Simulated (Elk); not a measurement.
Files that Elk wrote for ZrIr, in atomic units. All numbers below come from DFT, PBE, all-electron APW+lo, Dirac cores, scalar-relativistic bands in Elk 11.2.3 with local patches.

```xyz
2
Lattice="3.3173 0.0000 0.0000 0.0000 3.3173 0.0000 0.0000 0.0000 3.3173" Properties=species:S:1:pos:R:3 pbc="T T T"
Zr    1.6587    1.6587    1.6587
Ir    0.0000    0.0000    0.0000
```

The cell is the one relaxed in the Materials Project (mp-11484), not relaxed further here; entries there can be hypothetical.

Sampling and basis: a Γ-centred 10×10×10 k mesh, Fermi–Dirac smearing of 0.0272 eV, R·Kmax = 8 on the mean sphere radius, lmax = 10, no spin polarisation; no run of a second program bears this one out, and levels, gaps and moments can depend on Elk's basis and start.

Spin polarisation is left out, and whether a magnetic state lies lower isn't shown here.

LINENGY.OUT

```
Species : 1 (Zr), atom : 1
 APW functions :
  l = 0, energy derivative = 0 :   0.1500000000    
  l = 1, energy derivative = 0 :   0.1500000000    
  l = 2, energy derivative = 0 :   0.1500000000    
  l = 3, energy derivative = 0 :   0.1500000000    
  l = 4, energy derivative = 0 :   0.1500000000    
  l = 5, energy derivative = 0 :   0.1500000000    
  l = 6, energy derivative = 0 :   0.1500000000    
  l = 7, energy derivative = 0 :   0.1500000000    
  l = 8, energy derivative = 0 :   0.1500000000    
  l = 9, energy derivative = 0 :   0.1500000000    
  l = 10, energy derivative = 0 :   0.1500000000    
 local-orbital functions :
  l.o. = 1, l = 0, energy derivative = 0 :   0.1500000000    
  l.o. = 1, l = 0, energy derivative = 1 :   0.1500000000    
  l.o. = 2, l = 1, energy derivative = 0 :   0.1500000000    
  l.o. = 2, l = 1, energy derivative = 1 :   0.1500000000    
  l.o. = 3, l = 2, energy derivative = 0 :   0.1500000000    
  l.o. = 3, l = 2, energy derivative = 1 :   0.1500000000    
  l.o. = 4, l = 0, energy derivative = 0 :   0.1500000000    
  l.o. = 4, l = 0, energy derivative = 0 :   -1.374009696    
  l.o. = 5, l = 1, energy derivative = 0 :   0.1500000000    
  l.o. = 5, l = 1, energy derivative = 0 :  -0.5494040201    
Species : 2 (Ir), atom : 1
 APW functions :
  l = 0, energy derivative = 0 :   0.1500000000    
  l = 1, energy derivative = 0 :   0.1500000000    
  l = 2, energy derivative = 0 :   0.1500000000    
  l = 3, energy derivative = 0 :   0.1500000000    
  l = 4, energy derivative = 0 :   0.1500000000    
  l = 5, energy derivative = 0 :   0.1500000000    
  l = 6, energy derivative = 0 :   0.1500000000    
  l = 7, energy derivative = 0 :   0.1500000000    
  l = 8, energy derivative = 0 :   0.1500000000    
  l = 9, energy derivative = 0 :   0.1500000000    
  l = 10, energy derivative = 0 :   0.1500000000    
 local-orbital functions :
  l.o. = 1, l = 0, energy derivative = 0 :   0.1500000000    
  l.o. = 1, l = 0, energy derivative = 1 :   0.1500000000    
  l.o. = 2, l = 1, energy derivative = 0 :   0.1500000000    
  l.o. = 2, l = 1, energy derivative = 1 :   0.1500000000    
  l.o. = 3, l = 2, energy derivative = 0 :   0.1500000000    
  l.o. = 3, l = 2, energy derivative = 1 :   0.1500000000    
  l.o. = 4, l = 3, energy derivative = 0 :   0.1500000000    
  l.o. = 4, l = 3, energy derivative = 1 :   0.1500000000    
  l.o. = 5, l = 3, energy derivative = 0 :   0.1500000000    
  l.o. = 5, l = 3, energy derivative = 0 :   -1.642267948    
  l.o. = 6, l = 1, energy derivative = 0 :   0.1500000000    
  l.o. = 6, l = 1, energy derivative = 0 :   -1.364867043    
  l.o. = 7, l = 2, energy derivative = 0 :   0.1500000000    
  l.o. = 7, l = 2, energy derivative = 0 :   0.4192663911    
  l.o. = 8, l = 3, energy derivative = 0 :   0.1500000000    
  l.o. = 8, l = 3, energy derivative = 1 :   0.1500000000    
  l.o. = 8, l = 3, energy derivative = 2 :   0.1500000000
```

EVALCORE.OUT

```
Species :    1 (Zr), atom :    1
 n =  1, l =  0, k =  1 :   -654.1498941    
 n =  2, l =  0, k =  1 :   -90.08473201    
 n =  2, l =  1, k =  1 :   -82.40845990    
 n =  2, l =  1, k =  2 :   -79.25320906    
 n =  3, l =  0, k =  1 :   -14.24054196    
 n =  3, l =  1, k =  1 :   -11.38325717    
 n =  3, l =  1, k =  2 :   -10.88092341    
 n =  3, l =  2, k =  2 :   -5.845202956    
 n =  3, l =  2, k =  3 :   -5.753434686    
Species :    2 (Ir), atom :    1
 n =  1, l =  0, k =  1 :   -2793.136740    
 n =  2, l =  0, k =  1 :   -487.7291418    
 n =  2, l =  1, k =  1 :   -467.1201394    
 n =  2, l =  1, k =  2 :   -407.2973473    
 n =  3, l =  0, k =  1 :   -113.5857366    
 n =  3, l =  1, k =  1 :   -104.3671223    
 n =  3, l =  1, k =  2 :   -91.26714616    
 n =  3, l =  2, k =  2 :   -75.90334272    
 n =  3, l =  2, k =  3 :   -73.07289180    
 n =  4, l =  0, k =  1 :   -23.73153169    
 n =  4, l =  1, k =  1 :   -19.84344104    
 n =  4, l =  1, k =  2 :   -16.74503946    
 n =  4, l =  2, k =  2 :   -10.37921354    
 n =  4, l =  2, k =  3 :   -9.804080925    
 n =  5, l =  0, k =  1 :   -2.951750724
```

The reference level, the Fermi level, lies at 0.43859 Ha. How far below it, in eV, is the 2p3/2 level of the first atom?

2168.5 eV.

Cost: the Elk run behind this (2 atoms in its input) needed 44 s on one thread (processor not recorded).
